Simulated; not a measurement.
Crystal: BeCl2.

```
Cl Be
1.0
    -2.64250    4.90350    2.61350
     2.64250   -4.90350    2.61350
     2.64250    4.90350   -2.61350
Cl Be
4 2
Direct
  0.61171 0.29300 0.90471
  0.38829 0.70700 0.09529
  0.88829 0.79300 0.68129
  0.11171 0.20700 0.31871
  0.75000 0.75000 0.00000
  0.25000 0.25000 0.00000
```

* Program: an electronic-structure code
* Task: single point
* Functional: PBE
* Potentials or basis: built-in PAW
* Cutoff: 420 eV (not typed: the program's choice for these potentials)
* k mesh: 7 × 7 × 7
* Occupations: fermi-dirac, width 0.05 eV
* Spin: no spin polarisation

On this cell: pressure 1.3 GPa; largest force 0.043 eV/Å; band gap on the k mesh 6.56 eV, indirect (least direct gap 6.83 eV).

The same run follows on a disturbed copy (atoms moved at random, drawn with an rms of 0.05 Å):

```
CELL_PARAMETERS angstrom
-2.64250 4.90350 2.61350
2.64250 -4.90350 2.61350
2.64250 4.90350 -2.61350
ATOMIC_POSITIONS crystal
Cl 0.60699 0.29691 0.90776
Cl 0.39475 0.71935 0.09779
Cl 0.89617 0.79250 0.67799
Cl 0.10411 0.20895 0.31663
Be 0.76222 0.75567 0.99706
Be 0.24711 0.25768 0.00784
```

Problem. What changes?

Solution. The energy moves by +6.9 meV/atom; pressure 1.8 GPa; largest force 0.658 eV/Å; band gap on the k mesh 6.55 eV, indirect (least direct gap 6.79 eV).

Forces in eV/Å, atoms in the order of the input:
```
Cl  -0.119  0.204  0.051
Cl  -0.157  0.093 -0.073
Cl  -0.035 -0.135  0.008
Cl   0.388  0.452  0.148
Be   0.029 -0.363 -0.548
Be  -0.106 -0.251  0.414
```

Stress tensor (GPa, compression positive):
```
1.77 0.60 0.07
0.60 2.01 0.28
0.07 0.28 1.53
```

Caveats: odd divisions of the mesh miss points on the zone boundary, where band edges often lie, so the gap on the mesh can be too wide.

A k mesh can miss the band edges.

Run times: of two timed runs behind this (PBE single point; inputs of 6 atoms), the shorter needed 6.8 s of wall time and the longer 31 s, on one thread of Intel Xeon at 2.3 GHz. Launch command: `dft run input.yaml --threads 1 --pin off --max-ram 3584MiB --backend cpu --events-out ev --progress --plain --runs-dir out`. The hosts were shared, so the times are rough. The program was a development build.
